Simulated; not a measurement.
## Nuclear-site quantities of BaAlGeH as the cell is scaled

```
CELL_PARAMETERS angstrom
4.34484 0.00000 0.00000
-2.17242 3.76274 0.00000
0.00000 0.00000 5.21606
ATOMIC_POSITIONS crystal
Ba 0.00000 0.00000 0.00000
Al 0.66667 0.33333 0.53950
Ge 0.33333 0.66667 0.45510
H 0.66667 0.33333 0.87030
```

Atom numbers follow the list: Ba1, Al2, Ge3, H4.

The structure is an experimental refinement, used without relaxation.

No spin–orbit coupling, which matters for the heavy atoms here.

The calculation used an electronic-structure code, DFT, PBEsol, all-electron PAW with datasets made for the crystal, scalar-relativistic.

Numerical set-up: a Γ-centred 8×8×6 k mesh, Fermi–Dirac smearing of 0.02 eV, cutoff 260 eV (chosen by the program for this cell), no spin polarisation.

The contact density is the mean electron density over the nuclear volume; its changes set Mössbauer isomer shifts. Changes below are taken from the unscaled cell, where it is 2.06226e+06 e/Å³ at Ba1, 10049.8 e/Å³ at Al2, 209914 e/Å³ at Ge3, 2.7919 e/Å³ at H4.

| V/V(cell) | P (GPa) | Δρ(0) Ba1 (e/Å³) | Δρ(0) Al2 (e/Å³) | Δρ(0) Ge3 (e/Å³) | Δρ(0) H4 (e/Å³) |
| --- | --- | --- | --- | --- | --- |
| 0.9400 | 2.3 | 1.39 | -0.14 | -1.12 | 0.06 |
| 0.9600 | 1.0 | 0.91 | -0.10 | -0.78 | 0.04 |
| 0.9800 | -0.1 | 0.44 | -0.05 | -0.41 | 0.02 |
| 0.9900 | -0.7 | 0.22 | -0.03 | -0.21 | 0.01 |
| 1.0000 | -1.2 | 0.00 | 0.00 | 0.00 | 0.00 |
| 1.0100 | -1.7 | -0.21 | 0.03 | 0.22 | -0.01 |
| 1.0200 | -2.1 | -0.41 | 0.06 | ? | -0.02 |
| 1.0400 | -3.0 | ? | 0.13 | 0.92 | -0.04 |
| 1.0600 | -3.7 | -1.16 | ? | 1.43 | -0.05 |

**Question.** What belongs in the row "1.0600", column "Δρ(0) Al2 (e/Å³)"?

**Answer.** 0.21.

**Question.** Give the missing entry: row "1.0200", column "Δρ(0) Ge3 (e/Å³)".

**Answer.** 0.44.

**Question.** Fill in "Δρ(0) Ba1 (e/Å³)" for the row "1.0400".

**Answer.** -0.79.

The datasets are made afresh for each cell, so very small changes are uncertain. Scalar relativity leaves out the p1/2 density at heavy nuclei.

Cost: 9 timed runs behind this (inputs of 4 atoms) needed 14 to 28 s of wall time each (median 19 s), on one thread of Intel Xeon 6975P-C (Granite Rapids) or Intel Xeon Platinum 8488C (Sapphire Rapids). Launch command: `dft run input.yaml --threads 1 --pin off --max-ram 4096MiB --backend cpu --events-out ev --progress --plain --runs-dir out`. The hosts were shared, and the program was a development build.
